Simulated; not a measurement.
# CaCl2 (P4_2/mnm): notebook

Aim: see how the results for CaCl2 move with the level of theory and the settings. Levels: BLYP, BLYP+D3(BJ). Tasks: relaxation of cell and atoms.

Everything below comes from runs of the program. Logs are shortened: lines on timing, memory, paths and dates and some standing lists are left out, and cuts for length are marked.

## 1. Starting point

The structure is tetragonal, space group P4_2/mnm (No. 136). The conventional cell has a = 6.405 Å, b = 6.405 Å, c = 4.184 Å, α = 90.00°, β = 90.00°, γ = 90.00°. Around Ca (site symmetry mmm) lie 6 Cl at 2.75 Å. Cl (site symmetry m2m) is surrounded by 3 Ca at 2.75 Å.

The cell comes from a database or a generator and needn't be the stable form of this composition.

## 2. Relaxation of cell and atoms, BLYP

input.yaml

```yaml
crystal:
  lattice:
    - [6.40523845, 0.0, 0.0]
    - [0.0, 6.40523845, 0.0]
    - [0.0, 0.0, 4.18432545]
  atoms:
    - { symbol: Ca, position: [0.0, 0.0, 0.0] }
    - { symbol: Ca, position: [0.5, 0.5, 0.5] }
    - { symbol: Cl, position: [0.19679613, 0.80320387, 0.5] }
    - { symbol: Cl, position: [0.30320387, 0.30320387, 0.0] }
    - { symbol: Cl, position: [0.80320387, 0.19679613, 0.5] }
    - { symbol: Cl, position: [0.69679613, 0.69679613, 0.0] }
hamiltonian:
  xc: blyp
  pseudopotentials: { kind: paw }
kpoints:
  mp_grid: { grid: [3, 3, 5] }
scf:
  occupations: { method: fermi_dirac, width: 0.05 }
output:
  forces: true
  stress: true
  eigenvalues: true
  write_density: true
  write_potential: true
  elf: true
  volumetric_format: npy
relax:
  f_tol: 0.01
  max_steps: 40
  cell: { stress_tol: 0.05 }
```

Potentials or basis: built-in PAW.

The run is started by

```bash
$ dft run input.yaml --threads 2 --pin off --max-ram 5632MiB --backend cpu --events-out ev --progress --plain --runs-dir out
```

Standard output:

```text
Warning: RAYON_NUM_THREADS=2 ignored (pool sized by the plan → 2); use --threads N
Engine: dft, aarch64-unknown-linux-gnu
Pseudopotentials: kind: paw
Pseudopotential: Ca, paw, valence charge 10, recommended cutoff 420 eV (normal), Ca.paw
Pseudopotential: Cl, paw, valence charge 7, recommended cutoff 420 eV (normal), Cl.paw
Functional definition: BLYP
  parameter beta = 0.0042
  parameter a = 0.04918
  parameter b = 0.132
  parameter c = 0.2533
  parameter d = 0.349
  exchange = b88_x(beta = beta)
  correlation = lyp_c(a = a, b = b, c = c, d = d)
Crystal: 6 atoms, lattice volume = 171.671 Å³
Basis set: ecut = 420 eV, 3337 PW (Γ), exchange–correlation on 90×90×60 points (8 copies of the dense FFT grid, shifted against one another)
Bands: 30, of which v1, the nominal top of the filled ones, is band 24 counted from 1 (23 counted from 0)
Symmetry: 16 space group operations
Space group: P42/mnm (ITA 136), of the structure as read, at distance tolerance 5.6e-5 Å
k-points: 9 of 45
Non-local potential: Ca, projectors of the file, l = 0: 3, l = 1: 2, l = 2: 2
Non-local potential: Cl, projectors of the file, l = 0: 2, l = 1: 2, l = 2: 2
PAW form: soft (Blöchl's): semilocal exchange-correlation on the pseudo side does not see the compensation charge
PAW frozen core: Ca, regenerated for the run's functional, and the local potential with it (the file was generated under x = pbe(κ = 0.804, μ = 0.2195149727645171), c = pbe(β = 0.06672455060314922))
PAW frozen core: Cl, regenerated for the run's functional, and the local potential with it (the file was generated under x = pbe(κ = 0.804, μ = 0.2195149727645171), c = pbe(β = 0.06672455060314922))
PAW one-centre angular grid: Ca, 110 points (default); XC on 64 Gauss nodes
PAW one-centre angular grid: Cl, 110 points (default); XC on 64 Gauss nodes
Initial density: superposition of atomic densities (neutral atoms: chi_scale 0, normalization atom), corrected by the library's trained network
Initial wavefunctions: pseudopotential atomic-orbital guess
Functional: x = b88, c = lyp
SCF iter   1: F=—  HF=-7998.803340 eV  |F-HF|=—  |Δ(HF+E_count)|=         —  Δρ=4.70e-3  dr2=2.98e-2  ethr=1.77e-3  ⟨swp⟩=10.6  Hψ=1550  notcnv=0
preconditioner: auto → Resta (q_TF=auto, 2.206 Å⁻¹)  ε∞=2.7  [insulator: Δε(μ)=5.339 eV  Ē_g=14.601 eV  σ=0.050 eV  W_gap=1.00  n_scr=38 (ndim 8)  ℏωp=18.8 eV  f_vac=0.095  D(μ)=0.00/eV (n_scr^D=0)  ε∞_Penn≈2.7]
SCF iter   2: F=—  HF=-7998.796070 eV  |F-HF|=—  |Δ(HF+E_count)|=   7.27e-3  Δρ=1.61e-3  dr2=2.13e-3  ethr=6.20e-5  ⟨swp⟩=2.2  Hψ=507  notcnv=0  defer=6
SCF iter   3: F=—  HF=-7998.795561 eV  |F-HF|=—  |Δ(HF+E_count)|=   5.09e-4  Δρ=4.97e-4  dr2=1.94e-4  ethr=4.44e-6  ⟨swp⟩=3.0  Hψ=540  notcnv=0  defer=6
SCF iter   4: F=—  HF=-7998.795553 eV  |F-HF|=—  |Δ(HF+E_count)|=   7.83e-6  Δρ=7.98e-5  dr2=8.87e-6  ethr=4.04e-7  ⟨swp⟩=2.2  Hψ=404  notcnv=0  defer=6
SCF iter   5: F=—  HF=-7998.795561 eV  |F-HF|=—  |Δ(HF+E_count)|=   7.95e-6  Δρ=1.40e-5  dr2=3.36e-7  ethr=1.85e-8  ⟨swp⟩=2.9  Hψ=517  notcnv=0  defer=6
SCF iter   6: F=-7998.795561 eV  HF=-7998.795561 eV  |F-HF|=4.95e-10  |Δ(HF+E_count)|=   3.32e-7  Δρ=2.30e-6  dr2=1.14e-8  ethr=2.08e-10  ⟨swp⟩=13.7  Hψ=1981  notcnv=0
SCF 1 converged in 6 iterations: F = -7998.795561 eV  dr2 = 1.14e-8
relax step   1: F+E_penalty+E_count = -7998.79556146 eV  Δ(F+E_penalty+E_count) = +0.000e0 eV  max|allowed force component| = 2.074e-2 eV/Å  Δτ_max = 0.0000 Å  P = +1.883 GPa  Ω = 171.671 Å³  (6 SCF iters, dr2 threshold 1.00e-7 eV, accepted)
Crystal: 6 atoms, lattice volume = 181.943 Å³
Basis set: ecut = 420 eV, 3539 PW (Γ), exchange–correlation on 90×90×60 points (8 copies of the dense FFT grid, shifted against one another)
Initial density: handed on by an earlier stage of this run
Initial wavefunctions: those handed on with the density
iter 1 solved again at ethr=7.71e-5 eV; its pass at ethr=3.10e-3 eV (dr2=3.70e-2 eV) is discarded
SCF iter   1: F=—  HF=-7998.867840 eV  |F-HF|=—  |Δ(HF+E_count)|=         —  Δρ=2.65e-3  dr2=3.80e-2  ethr=7.71e-5  ⟨swp⟩=1.2  Hψ=1465  notcnv=0
preconditioner: auto → Resta (q_TF=auto, 2.185 Å⁻¹)  ε∞=2.6  [insulator: Δε(μ)=5.391 eV  Ē_g=14.516 eV  σ=0.050 eV  W_gap=1.00  n_scr=38 (ndim 8)  ℏωp=18.3 eV  f_vac=0.125  D(μ)=0.00/eV (n_scr^D=0)  ε∞_Penn≈2.6]
SCF iter   2: F=—  HF=-7998.853681 eV  |F-HF|=—  |Δ(HF+E_count)|=   1.42e-2  Δρ=1.37e-3  dr2=1.01e-2  ethr=7.71e-5  ⟨swp⟩=3.1  Hψ=488  notcnv=0
SCF iter   3: F=—  HF=-7998.848937 eV  |F-HF|=—  |Δ(HF+E_count)|=   4.74e-3  Δρ=3.42e-4  dr2=5.56e-4  ethr=2.10e-5  ⟨swp⟩=2.6  Hψ=473  notcnv=0
SCF iter   4: F=—  HF=-7998.848797 eV  |F-HF|=—  |Δ(HF+E_count)|=   1.40e-4  Δρ=9.88e-5  dr2=2.39e-5  ethr=1.16e-6  ⟨swp⟩=2.7  Hψ=476  notcnv=0
SCF iter   5: F=—  HF=-7998.848802 eV  |F-HF|=—  |Δ(HF+E_count)|=   5.09e-6  Δρ=2.38e-5  dr2=1.24e-6  ethr=4.97e-8  ⟨swp⟩=2.0  Hψ=378  notcnv=0
SCF iter   6: F=-7998.848803 eV  HF=-7998.848803 eV  |F-HF|=2.25e-8  |Δ(HF+E_count)|=   6.75e-7  Δρ=3.78e-6  dr2=3.03e-8  ethr=1.25e-9  ⟨swp⟩=11.8  Hψ=1980  notcnv=0
SCF 2 converged in 6 iterations: F = -7998.848803 eV  dr2 = 3.03e-8
relax step   2: F+E_penalty+E_count = -7998.84880253 eV  Δ(F+E_penalty+E_count) = -5.324e-2 eV  max|allowed force component| = 3.096e-2 eV/Å  Δτ_max = 0.0040 Å  P = -0.123 GPa  Ω = 181.943 Å³  energy of the carried Pulay correction = -2.575e-4 eV  (6 SCF iters, dr2 threshold 6.00e-7 eV, accepted)
Crystal: 6 atoms, lattice volume = 181.475 Å³
Basis set: ecut = 420 eV, 3523 PW (Γ), exchange–correlation on 90×90×60 points (8 copies of the dense FFT grid, shifted against one another)
iter 1 solved again at ethr=5.49e-7 eV; its pass at ethr=3.10e-3 eV (dr2=2.64e-4 eV) is discarded
SCF iter   1: F=—  HF=-7998.849800 eV  |F-HF|=—  |Δ(HF+E_count)|=         —  Δρ=2.93e-4  dr2=2.50e-4  ethr=5.49e-7  ⟨swp⟩=2.8  Hψ=1454  notcnv=0
preconditioner: auto → Resta (q_TF=auto, 2.186 Å⁻¹)  ε∞=3.4  [insulator: Δε(μ)=5.227 eV  Ē_g=10.121 eV  σ=0.050 eV  W_gap=1.00  n_scr=38 (ndim 8)  ℏωp=15.6 eV  f_vac=0.109  D(μ)=0.00/eV (n_scr^D=0)  ε∞_Penn≈3.4]
SCF iter   2: F=—  HF=-7998.849740 eV  |F-HF|=—  |Δ(HF+E_count)|=   6.06e-5  Δρ=1.60e-4  dr2=7.17e-5  ethr=5.21e-7  ⟨swp⟩=2.8  Hψ=387  notcnv=0
SCF iter   3: F=—  HF=-7998.849733 eV  |F-HF|=—  |Δ(HF+E_count)|=   6.36e-6  Δρ=3.04e-5  dr2=3.56e-6  ethr=1.49e-7  ⟨swp⟩=2.8  Hψ=503  notcnv=0
SCF iter   4: F=—  HF=-7998.849733 eV  |F-HF|=—  |Δ(HF+E_count)|=   6.01e-7  Δρ=7.81e-6  dr2=2.00e-7  ethr=7.41e-9  ⟨swp⟩=2.3  Hψ=408  notcnv=0
SCF iter   5: F=-7998.849733 eV  HF=-7998.849733 eV  |F-HF|=4.19e-9  |Δ(HF+E_count)|=   2.89e-8  Δρ=2.49e-6  dr2=1.71e-8  ethr=2.63e-10  ⟨swp⟩=10.0  Hψ=1828  notcnv=0
SCF 3 converged in 5 iterations: F = -7998.849733 eV  dr2 = 1.71e-8
relax step   3: F+E_penalty+E_count = -7998.84973266 eV  Δ(F+E_penalty+E_count) = -9.301e-4 eV  max|allowed force component| = 4.098e-3 eV/Å  Δτ_max = 0.0080 Å  P = -0.014 GPa  Ω = 181.475 Å³  energy of the carried Pulay correction = -2.461e-4 eV  (5 SCF iters, dr2 threshold 1.26e-7 eV, accepted)
Crystal: 6 atoms, lattice volume = 181.414 Å³
iter 1 solved again at ethr=4.77e-8 eV; its pass at ethr=3.10e-3 eV (dr2=2.29e-5 eV) is discarded
SCF iter   1: F=—  HF=-7998.849844 eV  |F-HF|=—  |Δ(HF+E_count)|=         —  Δρ=8.62e-5  dr2=2.39e-5  ethr=4.77e-8  ⟨swp⟩=3.1  Hψ=1610  notcnv=0
preconditioner: auto → Resta (q_TF=auto, 2.186 Å⁻¹)  ε∞=3.4  [insulator: Δε(μ)=5.236 eV  Ē_g=10.132 eV  σ=0.050 eV  W_gap=1.00  n_scr=38 (ndim 8)  ℏωp=15.6 eV  f_vac=0.110  D(μ)=0.00/eV (n_scr^D=0)  ε∞_Penn≈3.4]
SCF iter   2: F=—  HF=-7998.849851 eV  |F-HF|=—  |Δ(HF+E_count)|=   7.37e-6  Δρ=3.98e-5  dr2=4.81e-6  ethr=4.77e-8  ⟨swp⟩=2.0  Hψ=353  notcnv=0
SCF iter   3: F=—  HF=-7998.849848 eV  |F-HF|=—  |Δ(HF+E_count)|=   3.92e-6  Δρ=9.43e-6  dr2=1.97e-7  ethr=1.00e-8  ⟨swp⟩=2.0  Hψ=378  notcnv=0
SCF iter   4: F=-7998.849848 eV  HF=-7998.849848 eV  |F-HF|=2.96e-9  |Δ(HF+E_count)|=   5.68e-8  Δρ=1.65e-6  dr2=6.28e-9  ethr=3.84e-11  ⟨swp⟩=9.2  Hψ=1759  notcnv=0
SCF 4 converged in 4 iterations: F = -7998.849848 eV  dr2 = 6.28e-9
relax step   4: F+E_penalty+E_count = -7998.84984763 eV  Δ(F+E_penalty+E_count) = -1.150e-4 eV  max|allowed force component| = 9.533e-4 eV/Å  Δτ_max = 0.0003 Å  P = +0.005 GPa  Ω = 181.414 Å³  energy of the carried Pulay correction = -2.446e-4 eV  (4 SCF iters, dr2 threshold 1.84e-8 eV, accepted)
Initial wavefunctions: pseudopotential atomic-orbital guess (no wavefunctions were taken with the density)
iter 1 solved again at ethr=5.31e-7 eV; its pass at ethr=3.10e-3 eV (dr2=2.55e-4 eV) is discarded
SCF iter   1: F=—  HF=-7998.850082 eV  |F-HF|=—  |Δ(HF+E_count)|=         —  Δρ=3.43e-5  dr2=2.04e-7  ethr=5.31e-7  ⟨swp⟩=3.8  Hψ=2343  notcnv=0
eigensolver tolerance schedule: the retry pair's looser diagonalisation over-reported the residual by 1245.81 of it (diagonalisation noise at 0.27 of the residual, at the tolerance the schedule requests for it); recorded, not acted on — ethr = c·dr2/N_el stays at c = 1.0e-1
preconditioner: auto → Resta (q_TF=auto, 2.186 Å⁻¹)  ε∞=3.4  [insulator: Δε(μ)=5.238 eV  Ē_g=10.133 eV  σ=0.050 eV  W_gap=1.00  n_scr=38 (ndim 8)  ℏωp=15.6 eV  f_vac=0.110  D(μ)=0.00/eV (n_scr^D=0)  ε∞_Penn≈3.4]
SCF iter   2: F=—  HF=-7998.850110 eV  |F-HF|=—  |Δ(HF+E_count)|=   2.84e-5  Δρ=1.76e-5  dr2=5.38e-8  ethr=4.26e-10  ⟨swp⟩=2.0  Hψ=486  notcnv=0
SCF iter   3: F=—  HF=-7998.850119 eV  |F-HF|=—  |Δ(HF+E_count)|=   8.63e-6  Δρ=9.80e-7  dr2=8.40e-10  ethr=1.12e-10  ⟨swp⟩=2.0  Hψ=414  notcnv=0
SCF iter   4: F=—  HF=-7998.850119 eV  |F-HF|=—  |Δ(HF+E_count)|=   4.80e-9  Δρ=3.10e-7  dr2=1.18e-10  ethr=1.00e-12  ⟨swp⟩=7.4  Hψ=1395  notcnv=0
SCF iter   5: F=-7998.850119 eV  HF=-7998.850119 eV  |F-HF|=1.27e-11  |Δ(HF+E_count)|=  6.32e-10  Δρ=6.78e-8  dr2=1.24e-11  ethr=1.00e-12  ⟨swp⟩=5.7  Hψ=1170  notcnv=0
SCF 5 converged in 5 iterations: F = -7998.850119 eV  dr2 = 1.24e-11
relax step   5: F+E_penalty+E_count = -7998.85011886 eV  Δ(F+E_penalty+E_count) = -2.712e-4 eV  max|allowed force component| = 9.645e-4 eV/Å  Δτ_max = 0.0000 Å  P = +0.006 GPa  Ω = 181.414 Å³  stress off target by 2.58e-2 GPa  SCF on the basis re-selected at this cell (its energy is not comparable with the rows above)  (5 SCF iters)
basis re-selected at this cell: Δ(F+E_penalty+E_count) = -2.712e-4 eV, ΔP = +0.001 GPa vs the last step (what re-selecting the basis moved, of the pressure what is left beyond the Pulay correction that the steps carried, after the strain that the cell walked since its last selection, with what the two solves' SCF thresholds leave and, on support functions, any second-order correction that the steps lacked; it is no measure of the basis error at this ecutwfc). This SCF's stress stands 2.58e-2 GPa from its target on what of the cell is left free (relax.cell.stress_tol is 5.00e-2 GPa) and its largest allowed force component is 9.64e-4 eV/Å (relax.f_tol is 1.00e-2 eV/Å): within both
SCF converged after 5 iterations
Free energy (F): -7998.850119 eV
Harris-Foulkes:  -7998.850119 eV  (|F-HF|=1.27e-11)
Internal energy: -7998.850119 eV  (E = F + TS)
E sigma→0 (E₀):  -7998.850119 eV
Fermi energy:    4.088785 eV
--- Per-component energies (eV) ---
  E_band       = -451.613481
  E_kinetic    = 1201.396902
  E_local      = -2920.451948  (includes V_loc(G=0)·N_el)
  E_nonlocal   = 245.233210
  E_hartree    = 980.676740
  E_xc         = -697.468094
  E_vxc        = -820.163931  (∫ρ·V_xc dr)
  E_paw        = -4394.616602  (= ΣΔE_a)
  E_vpaw       = -118.981515  (= ΣTr[D̂ρ^β])
  E_aug_tail   = 0.000361  (compensation charges beyond the density's cutoff)
  E_ewald      = -2413.730279
  E_core_change = 0.109591  (= ΣΔE_core)
  E_smearing   = -0.000000  (= −TS)
  E_closure    = 0.000000  (closes the sum)
  Σ components = -7998.850119   (vs F -7998.850119, Δ=0.00e0)
--- Forces (eV/Å), atoms counted from 1 ---
  atom   1  Ca     0.00000000     0.00000000    -0.00000000
  atom   2  Ca    -0.00000000    -0.00000000     0.00000000
  atom   3  Cl    -0.00096450     0.00096450     0.00000000
  atom   4  Cl     0.00096450     0.00096450    -0.00000000
  atom   5  Cl     0.00096450    -0.00096450    -0.00000000
  atom   6  Cl    -0.00096450    -0.00096450     0.00000000
  max |Σ_I F_I| component: 6.51e-19 eV/Å
--- Stress (GPa, compression-positive) ---
        0.022478      -0.000000       0.000000
       -0.000000       0.022478      -0.000000
        0.000000      -0.000000      -0.025849
  P = ⅓ Tr σ = 0.0064 GPa (0.064 kbar)
--- Band table (eV; the first three rows and the last of 9) ---
  k-point 0: bands = ["-37.2837", "-37.2829", "-18.3659", "-18.3659", "-18.3322", "-18.3322", "-18.3157", "-18.3119", "-11.5398", "-11.2146", "-11.1295", "-11.1295", "-1.1367", "-0.2554", "-0.0838", "0.2079", "0.2079", "0.3033", "0.3033", "0.3350", "0.9719", "1.2111", "1.2111", "1.4648", "6.7033", "6.8071", "7.1351", "7.5246", "7.5495", "7.5495"]
  k-point 1: bands = ["-37.2830", "-37.2823", "-18.3578", "-18.3578", "-18.3386", "-18.3357", "-18.3318", "-18.3318", "-11.4581", "-11.1920", "-11.1462", "-11.1462", "-0.9678", "-0.2178", "0.0600", "0.0600", "0.0724", "0.0794", "0.4509", "0.4509", "0.5344", "1.0809", "1.0809", "1.3432", "7.0763", "7.3782", "7.4354", "7.4483", "7.4483", "7.5507"]
  k-point 2: bands = ["-37.2817", "-37.2814", "-18.3749", "-18.3739", "-18.3430", "-18.3430", "-18.3326", "-18.3326", "-11.2920", "-11.1884", "-11.1734", "-11.1734", "-0.5933", "-0.2453", "-0.2247", "-0.1146", "0.0615", "0.0615", "0.4226", "0.4226", "0.4840", "0.8865", "0.8865", "0.9805", "7.4242", "7.5590", "7.5590", "7.6486", "7.7413", "7.9583"]
  k-point 8: bands = ["-37.2816", "-37.2815", "-18.3786", "-18.3744", "-18.3433", "-18.3382", "-18.3332", "-18.3324", "-11.2468", "-11.2171", "-11.1831", "-11.1791", "-0.7159", "-0.6017", "-0.2616", "-0.2260", "0.1219", "0.2502", "0.3555", "0.4236", "0.8619", "0.9638", "1.0176", "1.1077", "7.1618", "7.3927", "7.4907", "7.8450", "7.8599", "8.0128"]
--- Relaxed structure (4 steps of the walk, 4 accepted, 1 SCFs on fresh bases) ---
  F+E_penalty+E_count = -7998.85011886 eV   max|allowed force component| = 9.645e-4 eV/Å   (the final SCF, on the basis selected at the relaxed cell)
  cell:  # Å, volume = 181.4141 Å³
    - [6.541608467556566, -1.3872576179059577e-33, -2.0808864268589368e-35]
    - [-1.3872576179059577e-33, 6.541608467556566, -1.387257617905958e-34]
    - [2.582808055410378e-34, -9.062484404948696e-35, 4.239376680254716]
  atoms:
    - { symbol: Ca, position: [-1.057925263974264e-20, -9.873969130426474e-21, 3.368139924072751e-35] }
    - { symbol: Ca, position: [0.5, 0.5, 0.5] }
    - { symbol: Cl, position: [0.19632117368587737, 0.8036788263141227, 0.5] }
    - { symbol: Cl, position: [0.30367882631412263, 0.30367882631412263, 1.6744809515763818e-34] }
    - { symbol: Cl, position: [0.8036788263141227, 0.19632117368587737, 0.5] }
    - { symbol: Cl, position: [0.6963211736858773, 0.6963211736858773, 1.8470831398562666e-34] }
```

Wall time 9.4 s (2 threads of Arm Neoverse V2, shared host); peak memory 0.41 GiB.

Results:

- Free energy: -7998.8501 eV
- Relaxed volume: 30.24 Å³/atom
- Relaxed cell: a = 6.542 Å, b = 6.542 Å, c = 4.239 Å, α = 90.00°, β = 90.00°, γ = 90.00°
- Space group after relaxing (to 0.05 Å): P4_2/mnm (No. 136)
- Energy gained by relaxing: 9.1 meV/atom
- Ionic steps: 5
- Pressure after relaxing: 0.0 GPa
- Band gap on the k mesh: 5.24 eV, direct

The path:
```
step  energy change (eV)  largest force (eV/Å)  volume (Å³)
   1              0.0000                0.0293       171.67
   2             -0.0532                0.0438       181.94
   3             -0.0542                0.0058       181.48
   4             -0.0543                0.0013       181.41
   5             -0.0546                0.0014       181.41
```

Final structure:
```xyz
6
Lattice="6.5416 0.0000 0.0000 0.0000 6.5416 0.0000 0.0000 0.0000 4.2394" Properties=species:S:1:pos:R:3 pbc="T T T"
Ca    0.0000    0.0000    0.0000
Ca    3.2708    3.2708    2.1197
Cl    1.2843    5.2574    2.1197
Cl    1.9865    1.9865    0.0000
Cl    5.2574    1.2843    2.1197
Cl    4.5551    4.5551    0.0000
```

Levels at points of the mesh, in eV from the valence-band top:
| k point | band 22 | band 23 | band 24 | band 25 | band 26 | band 27 |
| --- | --- | --- | --- | --- | --- | --- |
| (0.00, 0.00, 0.00) | -0.25 | -0.25 | 0.00 | 5.24 | 5.34 | 5.67 |

Caveat: odd divisions of the mesh miss points on the zone boundary, where band edges often lie, so the gap on the mesh can be too wide; the plane-wave basis is chosen anew once the cell has moved, so the energies of steps on either side of that aren't comparable; the PAW data sets come from PBE, with cores solved anew for the run's functional, which leaves a small shift of forces and pressure.

## 3. Relaxation of cell and atoms, BLYP+D3(BJ)

input.yaml: that of step 2 with these lines changed.

```diff
@@ -15,2 +15,3 @@
   pseudopotentials: { kind: paw }
+  dispersion: d3bj
 kpoints:
@@ -23,6 +24,2 @@
   eigenvalues: true
-  write_density: true
-  write_potential: true
-  elf: true
-  volumetric_format: npy
 relax:
```

Potentials or basis: built-in PAW.

The run is started by

```bash
$ dft run input.yaml --threads 2 --pin off --max-ram 5632MiB --backend cpu --events-out ev --progress --plain --runs-dir out
```

It took 6.7 s on 2 threads of Arm Neoverse V2, shared host; peak memory 0.41 GiB.

Results (log left out):

```
Free energy                            : -8001.4801 eV
Relaxed volume                         : 27.75 Å³/atom
Relaxed cell                           : a = 6.331 Å, b = 6.331 Å, c = 4.154 Å, α = 90.00°, β = 90.00°, γ = 90.00°
Space group after relaxing (to 0.05 Å) : P4_2/mnm (No. 136)
Energy gained by relaxing              : 3.0 meV/atom
Ionic steps                            : 4
Pressure after relaxing                : 0.0 GPa
Band gap on the k mesh                 : 5.30 eV, direct
```

Forces on the atoms (eV/Å):
```
Ca   0.000  0.000  0.000
Ca   0.000  0.000  0.000
Cl   0.002 -0.002  0.000
Cl  -0.002 -0.002  0.000
Cl  -0.002  0.002  0.000
Cl   0.002  0.002  0.000
```

The path:
```csv
step,energy change (eV),largest force (eV/Å),volume (Å³)
1,0.0000,0.0400,171.67
2,-0.0182,0.0058,166.13
3,-0.0184,0.0030,166.49
4,-0.0183,0.0030,166.49
```

Final structure:
```xyz
6
Lattice="6.3305 0.0000 0.0000 0.0000 6.3305 0.0000 0.0000 0.0000 4.1543" Properties=species:S:1:pos:R:3 pbc="T T T"
Ca    0.0000    0.0000    0.0000
Ca    3.1653    3.1653    2.0772
Cl    1.2527    5.0778    2.0772
Cl    1.9126    1.9126    0.0000
Cl    5.0778    1.2527    2.0772
Cl    4.4179    4.4179    0.0000
```

Levels at points of the mesh, in eV from the valence-band top:
```
           k point  band 21  band 22  band 23  band 24  band 25  band 26  band 27  band 28
(0.00, 0.00, 0.00)    -0.50    -0.26    -0.26     0.00     5.30     5.52     5.99     6.23
```

Caveat: odd divisions of the mesh miss points on the zone boundary, where band edges often lie, so the gap on the mesh can be too wide; the plane-wave basis is chosen anew once the cell has moved, so the energies of steps on either side of that aren't comparable; the PAW data sets come from PBE, with cores solved anew for the run's functional, which leaves a small shift of forces and pressure.
